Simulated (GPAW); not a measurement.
# Bi2TeSe2 (Skippenite) (R-3m) in GPAW: reference runs

Reference runs on Bi2TeSe2 (Skippenite): the cell as given.

Everything below comes from runs of GPAW 26.7.0. Logs are shortened: lines on timing, memory, paths and dates and some standing lists are left out, and cuts for length are marked. The log counts tension as positive stress, the text compression.

**1. The crystal as given**

Symmetry: R-3m, No. 166, trigonal system. The conventional cell has a = 4.183 Å, b = 4.183 Å, c = 29.137 Å, α = 90.00°, β = 90.00°, γ = 120.00°. Around Bi (site symmetry 3m) lie 3 Se at 2.93 Å and 3 Te at 3.06 Å. Around Te (site symmetry -3m) lie 6 Bi at 3.06 Å. Se (site symmetry 3m) has 3 Bi at 2.93 Å as nearest neighbours.

**2. Single point, PBE**

run.py

```python
from ase import Atoms
from ase.dft.bandgap import bandgap
from ase.io import write
from ase.units import Bohr, GPa
from gpaw import GPAW, PW
from gpaw.elf import elf_from_dft_calculation

atoms = Atoms(['Bi', 'Bi', 'Te', 'Se', 'Se'],
              cell=[[2.0915, 1.207528088, 9.7123333333],
                    [-2.0915, 1.207528088, 9.7123333333],
                    [0.0, -2.415056176, 9.7123333333]],
              scaled_positions=[[0.60194, 0.60194, 0.60194],
                                [0.39806, 0.39806, 0.39806],
                                [0.0, 0.0, 0.0],
                                [0.7884, 0.7884, 0.7884],
                                [0.2116, 0.2116, 0.2116]],
              pbc=True)

calc = GPAW(mode=PW(600),
            xc='PBE',
            kpts={'size': (7, 7, 7), 'gamma': True},
            occupations={'name': 'fermi-dirac', 'width': 0.05},
            nbands=39,
            convergence={'density': 1e-05, 'energy': 1e-05},
            maxiter=150,
            txt='gpaw.txt')
atoms.calc = calc
energy = atoms.get_potential_energy()
forces = atoms.get_forces()
stress = atoms.get_stress()
calc.write('gs.gpw')
write('result.traj', atoms)
print(f'Energy: {energy:.6f} eV')
print('Forces (eV/A):')
print(forces.round(4))
print('Stress (GPa):', (stress / GPa).round(3))
print('Fermi level:', round(calc.get_fermi_level(), 4), 'eV')
print(f'Gap: {bandgap(calc)[0]:.4f} eV, direct: {bandgap(calc, direct=True)[0]:.4f} eV')

# fields on the real-space grid
write('density.cube', atoms, data=calc.get_pseudo_density() * Bohr**3)
write('potential.cube', atoms, data=calc.get_electrostatic_potential())
write('elf.cube', atoms, data=elf_from_dft_calculation(calc).data)
```

Potentials or basis: GPAW PAW data sets (gpaw-data 1.2.1), pw.

Started as:

```
$ OMP_NUM_THREADS=1 python run.py
```

gpaw.txt:

```text
__  _  _
 | _ |_)|_||  |
 |__||  | ||/\| - 26.7.0

Input parameters:
  mode=PW(ecut=600.0),
  convergence={'density': 1e-05, 'energy': 1e-05},
  kpts=MonkhorstPack(size=(7, 7, 7), gamma=True),
  maxiter=150,
  nbands=39,
  occupations=Occupations(name='fermi-dirac', width=0.05),
  xc=XC(name='PBE')

Diagonalizing LCAO Hamiltonian
Converting LCAO to pw mode

       Se

       Bi

       Bi

       Se

       Te

Atoms  # Å, Bohr magnetons
|   | symbol |         x |         y |         z |    initial magnetic moments |
|---|--------|-----------|-----------|-----------|-----------------------------|
| 0 |     Bi |  0.000000 | -0.000000 | 17.538726 | ( 0.0000,  0.0000,  0.0000) |
| 1 |     Bi |  0.000000 | -0.000000 | 11.598274 | ( 0.0000,  0.0000,  0.0000) |
| 2 |     Te |  0.000000 |  0.000000 |  0.000000 | ( 0.0000,  0.0000,  0.0000) |
| 3 |     Se |  0.000000 |  0.000000 | 22.971611 | ( 0.0000,  0.0000,  0.0000) |
| 4 |     Se | -0.000000 |  0.000000 |  6.165389 | ( 0.0000,  0.0000,  0.0000) |

Unit cell  # Å
| periodic |         x |         y |        z |   lengths |    angles |
|----------|-----------|-----------|----------|-----------|-----------|
|      yes |  2.091500 |  1.207528 | 9.712333 | 10.008092 | 24.125272 |
|      yes | -2.091500 |  1.207528 | 9.712333 | 10.008092 | 24.125272 |
|      yes |  0.000000 | -2.415056 | 9.712333 | 10.008092 | 24.125272 |

Number of symmetries: 12
Symmetry operations  # r_c * U_cc + t_c -> r_c
|    | kind |            matrix            |
|----|------|------------------------------|
|  0 |  E   |  1, 0, 0,  0, 1, 0,  0, 0, 1 |
|  1 |  σ   |  1, 0, 0,  0, 0, 1,  0, 1, 0 |
|  2 |  σ   |  0, 1, 0,  1, 0, 0,  0, 0, 1 |
|  3 |  C3  |  0, 1, 0,  0, 0, 1,  1, 0, 0 |
|  4 |  C3  |  0, 0, 1,  1, 0, 0,  0, 1, 0 |
|  5 |  σ   |  0, 0, 1,  0, 1, 0,  1, 0, 0 |
|  6 |  C2  |  0, 0,-1,  0,-1, 0, -1, 0, 0 |
|  7 |  S6  |  0, 0,-1, -1, 0, 0,  0,-1, 0 |
|  8 |  S6  |  0,-1, 0,  0, 0,-1, -1, 0, 0 |
|  9 |  C2  |  0,-1, 0, -1, 0, 0,  0, 0,-1 |
| 10 |  C2  | -1, 0, 0,  0, 0,-1,  0,-1, 0 |
| 11 |  i   | -1, 0, 0,  0,-1, 0,  0, 0,-1 |

BZ-sampling:
  Number of BZ points: 343
  Number of IBZ points: 44

  Monkhorst-Pack size: [7, 7, 7]
  Monkhorst-Pack shift: [0, 0, 0]

K-points  # in reciprocal-cell coordinates
|     |                                coordinates |     weight |
|-----|--------------------------------------------|------------|
|   0 | (  0.00000000,   0.00000000,   0.00000000) | 0.00291545 |
|   1 | (  0.14285714,   0.00000000,  -0.14285714) | 0.01749271 |
|   2 | (  0.14285714,   0.00000000,   0.00000000) | 0.01749271 |
|   3 | (  0.14285714,   0.14285714,  -0.14285714) | 0.01749271 |
|   4 | (  0.14285714,   0.14285714,   0.00000000) | 0.01749271 |
|   5 | (  0.14285714,   0.14285714,   0.14285714) | 0.00583090 |
|   6 | (  0.28571429,  -0.14285714,  -0.14285714) | 0.01749271 |
|   7 | (  0.28571429,   0.00000000,  -0.28571429) | 0.01749271 |
|   8 | (  0.28571429,   0.00000000,  -0.14285714) | 0.03498542 |
|   9 | (  0.28571429,   0.00000000,   0.00000000) | 0.01749271 |
| ... |                                            |            |
|  43 | (  0.42857143,   0.42857143,   0.42857143) | 0.00583090 |

Plane wave coefficients: 4958
Cutoff: 600.0 eV

Spin-components: 1 (collinear spins)
Bands:           39
Projectors:      27
Spin-degeneracy: 2
Datatype:        complex128

Density:
  Valence electrons: 48.0
  Components: 1
  Grid points: [60 60 60]
  Charge: 0.0  # |e|

Potential:
  Grid points: [60 60 60]

species:
  Bi:
    name:    Bismuth
    Z:       83.0
    valence: 15
    core:    68
    charge:  0.0  # [|e|]
    compensation charges:
      type: gauss
      rc: 0.38  # [Å]
      lmax: 2
    cutoffs:
      filter: 2.23  # [Å]
      core: 2.33  # [Å]
    projectors
    | kind |    occ | energy [eV] | rcut [Å] |
    |------|--------|-------------|----------|
    |   6s |  2.000 |     -14.385 |    1.286 |
    |   6p |  3.000 |      -4.580 |    1.275 |
    |   5d | 10.000 |     -27.119 |    1.349 |
    |    s |        |      12.827 |    1.286 |
    |    p |        |      22.631 |    1.275 |
    |    d |        |       0.093 |    1.349 |

    Using partial waves for Bi as LCAO basis

  Te:
    name:    Tellurium
    Z:       52.0
    valence: 6
    core:    46
    charge:  0.0  # [|e|]
    compensation charges:
      type: gauss
      rc: 0.36  # [Å]
      lmax: 2
    cutoffs:
      filter: 2.09  # [Å]
      core: 3.17  # [Å]
    projectors
    | kind |    occ | energy [eV] | rcut [Å] |
    |------|--------|-------------|----------|
    |   5s |  2.000 |     -15.089 |    1.180 |
    |   5p |  4.000 |      -5.955 |    1.196 |
    |    s |        |      12.123 |    1.180 |
    |    p |        |      21.256 |    1.196 |
    |    d |        |       0.000 |    1.238 |

    Using partial waves for Te as LCAO basis

  Se:
    name:    Selenium
    Z:       34.0
    valence: 6
    core:    28
    charge:  0.0  # [|e|]
    compensation charges:
      type: gauss
      rc: 0.27  # [Å]
      lmax: 2
    cutoffs:
      filter: 1.77  # [Å]
      core: 2.67  # [Å]
    projectors
    | kind |    occ | energy [eV] | rcut [Å] |
    |------|--------|-------------|----------|
    |   4s |  2.000 |     -17.277 |    0.847 |
    |   4p |  4.000 |      -6.512 |    1.005 |
    |    s |        |       9.935 |    0.847 |
    |    p |        |      20.699 |    1.005 |
    |    d |        |       0.000 |    0.847 |

    Using partial waves for Se as LCAO basis

Reference energy: -1486694.513600  # eV

eigensolver:
  PPCG
  Converge bands: occupied
  niter=2

density mixing:
  MSR1-Mixer
  Pratt-step length: 0.05
  Maximum mixing coefficient: 0.75
  Old densities: 10
  SVD Regularization: 0.005
  Good broyden scale: 1.0
  Trust region scale: 1.0
  Backstep threshold: 4.0
  History deletion threshold: 6.0
  Fourier metric: weight=20.0, sigma=0.015

occupation numbers:
  Fermi-Dirac:
    width: 0.0500  # eV

poisson solver:
  ecut: 4800.0  # eV

xc functional:
  name: PBE with 2 nearest neighbor stencil

convergence criteria:
- Maximum integral of absolute [dens]ity change: 1e-05 electrons / valence electron
- Maximum [total energy] change in last 3 cyles: 1e-05 eV / valence electron
- Maximum integral of absolute [eigenst]ate change: 4e-08 eV^2 / valence electron
maximum number of iterations: 150

SCF iterations
|iter     | |      energy | eigst |  dens |
|---------|-|-------------|-------|-------|
|iter:   1| |  -21.176506 | +0.09 |       |
|iter:   2| |  -20.933743 | -1.89 | -1.21 |
|iter:   3| |  -20.609183 | -2.73 | -1.30 |
|iter:   4| |  -20.591340 | -3.10 | -1.61 |
|iter:   5| |  -20.597158 | -3.72 | -2.02 |
|iter:   6| |  -20.596249 | -4.52 | -2.48 |
|iter:   7| |  -20.596295 | -5.50 | -3.17 |
|iter:   8| |  -20.596321c| -5.92 | -3.69 |
|iter:   9| |  -20.596325c| -6.74 | -4.26 |
|iter:  10| |  -20.596325c| -7.54c| -4.90 |
|iter:  11| |  -20.596325c| -8.02c| -5.46c|

Converged in 11 steps
Energy contributions relative to reference atoms: (reference = -1486694.513600)

Energy contributions:
  Kinetic:          74.118904
  Coulomb:         -69.306702
  Zero:             -2.922700
  External:          0.000000
  Xc:              -22.485800
  Entropy:          -0.000051
  Spinorbit:         0.000000
  ----------------------------
  Free energy:     -20.596350
  Extrapolated:    -20.596325

dipole moment: (-0.000000, -0.000000, -124.276677)  # |e|*Ang

Fermi level: 6.338
Eigenvalues  # (at kpt = [0.000, 0.000, 0.000])
| band index |      eig [eV] | occ [0-2] |
|------------|---------------|-----------|
|          0 |       -17.194 |     2.000 |
|        ... |               |           |
|         16 |         4.101 |     2.000 |
|         17 |         4.165 |     2.000 |
|         18 |         4.165 |     2.000 |
|         19 |         4.526 |     2.000 |
|         20 |         4.526 |     2.000 |
|         21 |         5.115 |     2.000 |
[... 8 lines left out ...]
|         30 |        11.487 |     0.000 |
|         31 |        12.278 |     0.000 |
|        ... |               |           |
|         38 |        14.420 |     0.000 |

Gap: 0.463 eV
Transition (v -> c):
  (s=0, k=0, n=23, [0.00, 0.00, 0.00]) -> (s=0, k=0, n=24, [0.00, 0.00, 0.00])
No difference between direct/indirect transitions

Forces  # eV/Ang
|        x |        y |        z |
|----------|----------|----------|
|  0.00000 |  0.00000 | -1.82392 |  # Bi   0
| -0.00000 |  0.00000 |  1.82392 |  # Bi   1
|  0.00000 |  0.00000 | -0.00000 |  # Te   2
| -0.00000 | -0.00000 | -0.47326 |  # Se   3
| -0.00000 |  0.00000 |  0.47326 |  # Se   4

Stress tensor  # eV/Ang^3
|         x |         y |         z |
|-----------|-----------|-----------|
| -0.027730 | -0.000000 | -0.000000 |
| -0.000000 | -0.027730 | -0.000000 |
| -0.000000 | -0.000000 | -0.029794 |

# Writing to gs.gpw (mode='')
```

It took 13 min on 1 thread of Arm Neoverse V1, shared host; peak memory 0.69 GiB.

What came out:

```yaml
Free_energy: -20.5964 eV
Pressure: 4.6 GPa
Largest_force: 1.824 eV/Å
Band_gap_on_the_k_mesh: 0.46 eV, direct
```

Forces on the atoms (eV/Å):
```
Bi   0.000  0.000 -1.824
Bi   0.000  0.000  1.824
Te   0.000  0.000  0.000
Se   0.000  0.000 -0.473
Se   0.000  0.000  0.473
```

Stress tensor (GPa, compression positive):
```
4.44 0.00 0.00
0.00 4.44 0.00
0.00 0.00 4.77
```

Levels at points of the mesh, in eV from the valence-band top:
```
           k point  band 20  band 21  band 22  band 23  band 24  band 25  band 26  band 27  band 28  band 29
(0.00, 0.00, 0.00)    -1.57    -1.57    -0.99    -0.99     0.00     0.46     0.98     0.98     2.24     2.66
```

Caveat: spin-orbit coupling is left out, which as a rule narrows the gap of such compounds by several tenths of an eV; an odd mesh through Γ misses points on the zone boundary, where band edges often lie; forces of over 1 eV/Å show positions far from the minimum, so gaps and moduli don't describe the material at rest; the program warned that so skewed a cell can give wrong results.
